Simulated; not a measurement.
Cr3GaN:

```
CELL_PARAMETERS angstrom
3.82920 0.00000 0.00000
0.00000 3.82920 0.00000
0.00000 0.00000 3.82920
ATOMIC_POSITIONS crystal
Ga 0.00000 0.00000 0.00000
Cr 0.50000 0.50000 0.00000
Cr 0.00000 0.50000 0.50000
Cr 0.50000 0.00000 0.50000
N 0.50000 0.50000 0.50000
```

The cell comes from a database or a generator and needn't be the stable form of this composition.

Base run:

```yaml
Program: an electronic-structure code
Functional: PBEsol
Potentials_or_basis: built-in PAW
Cutoff: "420 eV (not typed: the program's choice for these potentials)"
k_mesh: 6 × 6 × 6
Occupations: fermi-dirac, width 0.05 eV
Spin: collinear spin, ferromagnetic start
Starting_moments: "[0.0, 1.5, 1.5, 1.5, 0.0] μB"
Fixed_moment: 4.5 μB
```

Its results: pressure -1.8 GPa; site moments Ga -0.03; Cr +1.19; N -0.06 μB.

**Question.** The run is repeated on the same cell with these changes: fixed moment from 4.5 μB to 9 μB; moments at the start from [0.0, 1.5, 1.5, 1.5, 0.0] to [0.0, 3.0, 3.0, 3.0, 0.0]. What comes out?

**Answer.** Pressure 22.7 GPa; site moments Ga -0.08; Cr +2.29; N -0.05 μB.

Caveats: the total moment is fixed, so each spin has its own Fermi level; only a ferromagnetic start was run, and an antiferromagnetic order may lie lower in energy; the PAW data sets come from PBE, with cores solved anew for the run's functional, which leaves a small shift of forces and pressure; the thresholds are loose for stress.

Run times: of two timed runs behind this (PBEsol single point; inputs of 5 atoms), the shorter needed 3.2 s of wall time and the longer 3.3 s, on 2 threads of Arm Neoverse V2. Launch command: `dft run input.yaml --threads 2 --pin off --max-ram 5632MiB --backend cpu --events-out ev --progress --plain --runs-dir out`. The hosts were shared with other jobs. The program was a development build.
